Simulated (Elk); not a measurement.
A run of Elk 11.2.3 (patched build) is set up as follows.

Contents of elk.in:

```
tasks
  0
  21

xctype
  22

rgkmax
  8.0

gmaxvr
  14.0

lmaxapw
  9

lmaxo
  8

nrmtscf
  1.5

nempty
  8

epspot
  1e-06

epsengy
  1e-05

maxscl
  120

stype
  3

swidth
  0.001837466

tforce
  .true.

plot1d
  6 80
  0.0 0.0 0.0
  0.5 -0.5 0.5
  0.0 0.0 0.5
  0.0 0.0 0.0
  0.25 0.25 0.25
  0.5 -0.5 0.5

sppath
  './'

avec
  -3.53632176092 3.53632176092 3.53632176092
  3.53632176092 -3.53632176092 3.53632176092
  3.53632176092 3.53632176092 -3.53632176092

atoms
  1
  'Sb.in'
  1
  0.0000000000 0.0000000000 0.0000000000   0.000 0.000 0.000

ngridk
  10 10 10
```

File Sb.in:

```
 'Sb'                                       : spsymb
 'antimony'                                 : spname
  -51.0000                                  : spzn
   221954.9021                              : spmass
  0.280056E-06    2.6000    44.3358    600    : rminsp, rmt, rmaxsp, nrmt
  17                                        : nstsp
   1   0   1   2.00000  T                   : nsp, lsp, ksp, occsp, spcore
   2   0   1   2.00000  T
   2   1   1   2.00000  T
   2   1   2   4.00000  T
   3   0   1   2.00000  T
   3   1   1   2.00000  T
   3   1   2   4.00000  T
   3   2   2   4.00000  T
   3   2   3   6.00000  T
   4   0   1   2.00000  T
   4   1   1   2.00000  T
   4   1   2   4.00000  T
   4   2   2   4.00000  F
   4   2   3   6.00000  F
   5   0   1   2.00000  F
   5   1   1   1.00000  F
   5   1   2   2.00000  F
   1                                        : apword
    0.1500   0  F                           : apwe0, apwdm, apwve
   0                                        : nlx
   5                                        : nlorb
   0   2                                    : lorbl, lorbord
    0.1500   0  F                           : lorbe0, lorbdm, lorbve
    0.1500   1  F
   1   2                                    : lorbl, lorbord
    0.1500   0  F                           : lorbe0, lorbdm, lorbve
    0.1500   1  F
   2   2                                    : lorbl, lorbord
    0.1500   0  F                           : lorbe0, lorbdm, lorbve
    0.1500   1  F
   2   2                                    : lorbl, lorbord
    0.1500   0  F                           : lorbe0, lorbdm, lorbve
   -1.2137   0  T
   0   2                                    : lorbl, lorbord
    0.1500   0  F                           : lorbe0, lorbdm, lorbve
   -0.4804   0  T
```

Potentials or basis: APW+lo.

The run is started by

```console
$ OMP_NUM_THREADS=2 elk
```

Q: Predict the density of states at the Fermi level.

A: 1.17 states/eV per cell.

Q: Estimate the band gap along the path.

A: None (metal or under the smearing width).

Levels at the corners of the path, in eV from the Fermi level:
```tsv
point	band 3	band 4	band 5	band 6	band 7	band 8	band 9	band 10	band 11	band 12
Γ	-29.13	-29.05	-29.05	-13.06	5.71	5.71	5.71	11.45	11.45	11.45
H	-29.01	-29.01	-29.01	-5.48	-2.04	-2.04	-2.04	2.93	2.93	20.07
N	-29.05	-29.05	-29.00	-8.85	-5.75	1.77	3.85	6.62	7.18	14.49
Γ	-29.13	-29.05	-29.05	-13.06	5.71	5.71	5.71	11.45	11.45	11.45
P	-29.08	-29.05	-29.05	-7.81	-2.85	-2.85	-2.85	16.29	16.29	16.29
H	-29.01	-29.01	-29.01	-5.48	-2.04	-2.04	-2.04	2.93	2.93	20.07
```

Caveat: spin-orbit coupling is left out, which moves the levels of the heavy elements; some core charge leaks from the spheres.

Run time: the PBEsol band structure behind this took 6 s on 2 threads of Arm Neoverse V2. The host was shared, so the time is rough.
